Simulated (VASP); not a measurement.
Li3ClO:

```
Cl O Li
1.0
     3.90834    0.00000    0.00000
     0.00000    3.90834    0.00000
     0.00000    0.00000    3.90834
Cl O Li
1 1 3
Direct
  0.00000 0.00000 0.00000
  0.50000 0.50000 0.50000
  0.50000 0.50000 0.00000
  0.50000 0.00000 0.50000
  0.00000 0.50000 0.50000
```

The cell comes from a database or a generator and needn't be the stable form of this composition.

Base run:

| Property | Result |
| --- | --- |
| Program | VASP 6.6.1 |
| Functional | HSE06 |
| Potentials or basis | VASP PAW PBE potentials, release 64 (Cl, O, Li_sv) |
| Cutoff | 520 eV |
| k mesh | 4 × 4 × 4 |
| Occupations | gaussian, width 0.02 eV |
| Spin | no spin polarisation |

Its results: band gap on the k mesh 6.31 eV, indirect (least direct gap 6.39 eV).

Task: The run is repeated on the same cell with these changes: functional from HSE06 to r2SCAN; k mesh from 4 × 4 × 4 to 8 × 8 × 8. What comes out?

Result: Band gap on the k mesh 5.48 eV, direct.

Several settings changed at once, so the effect can't be laid on one alone.

Of two timed runs behind this (inputs of 5 atoms), the shorter needed 3.8 min of wall time and the longer 5.3 min, on 2 to 4 MPI ranks of Intel Xeon Platinum 8259CL (Skylake/Cascade Lake) or Intel Xeon Platinum 8488C (Sapphire Rapids). The hosts were shared with other jobs.
